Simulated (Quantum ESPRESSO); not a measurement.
## CeO2 in Quantum ESPRESSO: convergence with k mesh

Input of the first run (k mesh 1 × 1 × 1); the others differ in this setting and in those tied to it:

pw.in

```
&CONTROL
  calculation = 'scf'
  prefix = 'pwscf'
  outdir = './tmp'
  pseudo_dir = './pseudo'
  tprnfor = .true.
  tstress = .true.
  disk_io = 'nowf'
/
&SYSTEM
  ibrav = 0
  nat = 3
  ntyp = 2
  ecutwfc = 50
  ecutrho = 300
  nbnd = 22
  occupations = 'smearing'
  smearing = 'mv'
  degauss = 0.00367493
  nspin = 2
  starting_magnetization(1) = 0.0833
  starting_magnetization(2) = 0
/
&ELECTRONS
  conv_thr = 6d-10
  electron_maxstep = 120
  mixing_beta = 0.3
/
ATOMIC_SPECIES
Ce   140.1160 Ce.GGA_PBE-JTH.UPF
O     15.9990 O.GGA_PBE-JTH.UPF
CELL_PARAMETERS angstrom
   0.0000000000    2.7036500000    2.7036500000
   2.7036500000    0.0000000000    2.7036500000
   2.7036500000    2.7036500000    0.0000000000
ATOMIC_POSITIONS crystal
Ce     0.0062840000    0.0128230000   -0.0046690000
O      0.7537580000    0.7508790000    0.7376140000
O      0.2174170000    0.2776960000    0.2619050000
K_POINTS automatic
1 1 1 0 0 0
```

Potentials or basis: JTH 2.0 PBE.

Command:

```console
$ OMP_NUM_THREADS=1 pw.x -in pw.in > pw.out
```

The cell isn't the ideal one: atoms moved at random, drawn with an rms of 0.1 Å.

Hardware: 1 thread of Arm Neoverse V1, on a shared host.

```csv
k mesh,"energy less the tightest run, at zero smearing (meV/atom)",pressure (GPa),largest force (eV/Å),gap on the mesh (eV),SCF cycles,CPU time (s),peak memory (GiB)
1 × 1 × 1,-1702.45,-33.32,1.448,3.274,18,52,0.26
2 × 2 × 2,69.12,12.65,0.883,2.467,17,62,0.27
3 × 3 × 3,1.54,9.65,0.956,2.033,19,83,0.28
4 × 4 × 4,0.09,9.66,0.961,1.897,18,130,0.3
5 × 5 × 5,-0.06,9.66,0.961,2.045,19,210,0.33
6 × 6 × 6,-0.01,9.66,0.961,1.988,17,290,0.38
7 × 7 × 7,0.00,9.66,0.961,1.914,17,420,0.45
```

Against the tightest run, the energy stays within 1 meV/atom from 4 × 4 × 4 on; the pressure stays within 0.1 GPa from 3 × 3 × 3 on; the largest force stays within 0.005 eV/Å from 3 × 3 × 3 on. Not settled before the last step: the gap on the mesh (to 0.01 eV). Meshes of other sizes hit other points, so gaps and Fermi surfaces needn't settle smoothly. The tightest run that finished is the yardstick and may itself not be fully converged.

Caveat, for the tightest run too: the magnetic or orbital state may not be the lowest; this smearing can shift energies of a crystal with a gap; spin-orbit coupling is left out, which moves the levels of the heavy elements; an odd mesh through Γ misses points on the zone boundary, where band edges often lie; without U or exact exchange the f levels are misplaced, which can shift volumes. The state reached can hang on the start; a lower one may exist.

The version of Quantum ESPRESSO was 7.5.
